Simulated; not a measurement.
## An elastic constant from a strain scan in ZrS$_{2}$

Theory: DFT PBEsol+D3(BJ), scalar-relativistic, plane waves, PAW. The runs took a 420 eV cutoff, a Γ-centred 12×12×6 mesh and Gaussian smearing (0.03 eV). No spin polarisation. Energies are free energies at this smearing, counted from the undisturbed cell; pressure is positive in compression.

The undisturbed cell (relaxed at this level):

```
Zr S
1.0
     3.57836    0.00000    0.00000
    -1.78918    3.09895    0.00000
     0.00000    0.00000    5.53623
Zr S
1 2
Direct
  0.00000 0.00000 0.00000
  0.33333 0.66667 0.26489
  0.66667 0.33333 0.73511
```

The cell is strained by ε times the Voigt pattern (1, 0, 0, 0, 0, 0) (xx, yy, zz, yz, xz, xy; engineering shear) with fractional coordinates fixed. The cell holds 3 atoms in V0 = 61.39 Å³. The stress column is τ = (1/V0) dE/dε, got from the stress tensor σ (compression positive) at each point as −det(1 + εP) σ : P(1 + εP)⁻¹, with P the pattern as a tensor.

| ε | ΔE (meV/atom) | τ (GPa) |
| --- | --- | --- |
| -0.1000 | 158.431 | -27.138 |
| -0.0750 | 84.822 | -19.127 |
| -0.0500 | 35.683 | -11.818 |
| -0.0250 | 8.410 | -5.430 |
| 0.0000 | 0.000 | 0.014 |
| 0.0250 | 7.622 | 4.629 |
| 0.0500 | 28.800 | 8.522 |
| 0.0750 | 61.385 | 11.789 |
| 0.0875 | 81.364 | 13.216 |
| 0.1000 | ? | ? |

Task: Which combination of elastic constants does this scan measure, and how large is it?

Result: For small ε, τ = τ0 + Kε with K = pᵀCp, which for this pattern is C11 in the Cartesian frame shown. The parabola through τ at ε = -0.0250, 0 and 0.0250 has slope K = 201 GPa at zero. The energies per cell, E = NΔE, of the same two points give K = 2[E(ε₊)/ε₊ − E(ε₋)/ε₋]/[(ε₊ − ε₋)V0] = 201 GPa, in agreement. These are clamped-ion values.

Task: Predict the withheld row at ε = 0.1000 from the harmonic law, and compare.

Result: ΔE = V0(τ0 ε + Kε²/2)/N = 128.674 meV/atom and τ = 20.13 GPa. The calculation gives 103.520 meV/atom and 14.52 GPa: the energy lies 20 % below the harmonic value, as bonds soften when stretched.

Forces appear on the atoms along this scan, and letting them relax would lower the energy and soften the response. The gap closes along the scan, which can put kinks into the curve.

Cost: 10 runs of about 2.5 core-minutes in all, on Arm Neoverse V1 (shared hosts).